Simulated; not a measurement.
# LiBi: clamped-ion strain scan

All numbers below come from an electronic-structure code, DFT r2SCAN, scalar-relativistic, plane waves, PAW. Settings: plane waves to 500 eV, k-mesh 14×14×12 (Γ-centred), Gaussian smearing 0.15 eV. Spin–orbit coupling is left out, which can shift energies with elements as heavy as these. No spin polarisation. Energies are free energies at this smearing, counted from the undisturbed cell; pressure is positive in compression.

The starting cell (as given, not relaxed at this level; it stands at 0.2 GPa, and it needn't be the usual structure):

```
Li Bi
1.0
     3.32059    0.00000    0.00000
     0.00000    3.32059    0.00000
     0.00000    0.00000    4.31979
Li Bi
1 1
Direct
  0.50000 0.50000 0.50000
  0.00000 0.00000 0.00000
```

The cell is strained by ε times the Voigt pattern (0, 0, 1, 0, 0, 0) (xx, yy, zz, yz, xz, xy; engineering shear) with fractional coordinates fixed. The cell is metallic on the mesh throughout.

```tsv
ε	ΔE (meV/atom)
-0.0600	13.6
-0.0300	3.0
0.0000	0.0
0.0150	1.0
0.0450	8.0
0.0600	13.8
```

(1) Predict the pressure (GPa) at each point.

Answers

(1)
```tsv
ε	pressure (GPa)
-0.0600	2.4
-0.0300	1.2
0.0000	0.2
0.0150	-0.2
0.0450	-0.9
0.0600	-1.3
```

Run times: 6 of the runs behind this (r2SCAN single point; inputs of 2 atoms) took 20 to 23 s of wall time each (median 21 s), on one thread (processor not recorded). The program was a development build.
